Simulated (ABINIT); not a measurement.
A run of ABINIT 10.8.3 (patched build) is set up as follows.

File run.abi:

```
# Datasets: one volume each
ndtset 7
getwfk -1
scalecart1 3*0.9795861087
scalecart2 3*0.9864848297
scalecart3 3*0.9932883884
scalecart4 3*1.0000000000
scalecart5 3*1.0066227096
scalecart6 3*1.0131594038
scalecart7 3*1.0196128224

# Pseudopotentials
pp_dirpath "./"
pseudos "Hg.GGA_PBE-JTH.xml, S.GGA_PBE-JTH.xml"

# Structure
acell 3*1.0
rprim
     0.0000000000     5.2737815282     5.2737815282
     5.2737815282     0.0000000000     5.2737815282
     5.2737815282     5.2737815282     0.0000000000
ntypat 2
znucl 80 16
natom 2
typat 1 2
xred
     0.0000000000     0.0000000000     0.0000000000
     0.5000000000     0.5000000000     0.5000000000

# Plane-wave basis
ecut 544.227725 eV
pawecutdg 40.0

# k points
kptopt 1
ngkpt 8 8 8
nshiftk 1
shiftk 0.0 0.0 0.0

# Exchange and correlation
ixc -106132
vdw_xc 6

# Bands and occupations
nband 13
occopt 3
tsmear 0.00183747

# SCF cycle
nstep 100
tolvrs 1.0e-9

# Output
iomode 3
prtwf 1
prtden 0
prteig 0
prtebands 0
enunit 2
```

Potentials or basis: JTH PAW PBE v2.0.

Command:

```sh
$ abinit run.abi > log 2>&1
```

**Question.** Estimate the equilibrium volume.

**Answer.** 20.50 Å³/atom (rough: see the caveat).

**Question.** Predict the bulk modulus.

**Answer.** 92 GPa (rough).

Energy against volume, from the lowest point:
```
volume (Å³/atom)  energy (meV/atom)
          20.431               0.00
          20.866               1.75
          21.301               8.26
          21.736              18.81
          22.170              32.88
          22.605              50.05
          23.040              69.85
```

Caveat: pressures at fixed basis lie under the slope of the energies; the minimum lies near or beyond the end of the volumes run; the PAW data sets were made with another functional, which shifts forces and pressure a little. The run has no spin-orbit coupling, so splittings on Hg are missing.

Run time: the BP86+D3 equation of state behind this (2 atoms in its input) took 2.7 min (wall time) on one thread of Arm Neoverse V1. The host was shared with other jobs, which can slow a run.
